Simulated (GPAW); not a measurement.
Crystal: CuO.

```
Cu O
1.0
     1.99097   -2.15355    0.00000
     1.99097    2.15355    0.00000
     0.00000    0.00000    5.15593
Cu O
2 2
Direct
  0.50000 0.00000 0.00000
  0.00000 0.50000 0.50000
  0.50000 0.50000 0.25000
  0.50000 0.50000 0.75000
```

Measurements of this composition are mostly on another form, of space group No. 15.

- Program: GPAW 26.7.0
- Task: relaxation of cell and atoms
- Functional: PBEsol
- Dispersion: D3(BJ)+ATM
- Potentials or basis: PAW data sets generated in the run's folder for this functional
- Cutoff: 800 eV
- Basis: pw
- k mesh: 6 × 6 × 4
- Occupations: fermi-dirac, width 0.05 eV
- Spin: no spin polarisation

At the start: pressure -6.4 GPa; volume 11.05 Å³/atom.

Problem. How do energy, volume and symmetry change on relaxing?

Solution. Over 9 steps the energy falls by 7.2 meV/atom and the volume is 10.60 Å³/atom (-4.1 %); space group Cccm (No. 66, to 0.05 Å).

Step by step:
| step | energy change (eV) | largest force (eV/Å) | pressure (GPa) | volume (Å³) |
| --- | --- | --- | --- | --- |
| 1 | 0.0000 | 0.0000 | -6.36 | 44.21 |
| 2 | -0.0070 | 0.0000 | -5.63 | 44.01 |
| 3 | -0.0266 | 0.0001 | 0.27 | 42.51 |
| 4 | -0.0271 | 0.0000 | -0.03 | 42.58 |
| 5 | -0.0278 | 0.0000 | -0.35 | 42.64 |
| 6 | -0.0287 | 0.0001 | -0.70 | 42.67 |
| 7 | -0.0292 | 0.0002 | -0.66 | 42.60 |
| 8 | -0.0291 | 0.0002 | -0.28 | 42.48 |
| 9 | -0.0289 | 0.0001 | -0.03 | 42.41 |

Final structure:
```
Cu O
1.0
     1.96086   -2.10684    0.00000
     1.96087    2.10684    0.00000
     0.00000    0.00000    5.13342
Cu O
2 2
Direct
  0.50000 0.00000 0.00000
  0.00000 0.50000 0.50000
  0.50000 0.50000 0.25000
  0.50000 0.50000 0.75000
```

Caveat: with this Cu data set, volumes or pressures lay over 1.5 % or 2 GPa off other programs in two to four cells of ten; the real-space grid changes only in steps as the cell moves; the run has no spin polarisation; pairwise dispersion overbinds metals, which lowers pressure and volume.

Cost: the GPAW run behind this (4 atoms in its input) took 5.2 min (wall time) on one thread of Intel Xeon 6975P-C (Granite Rapids). The host was shared with other jobs, which can slow a run.
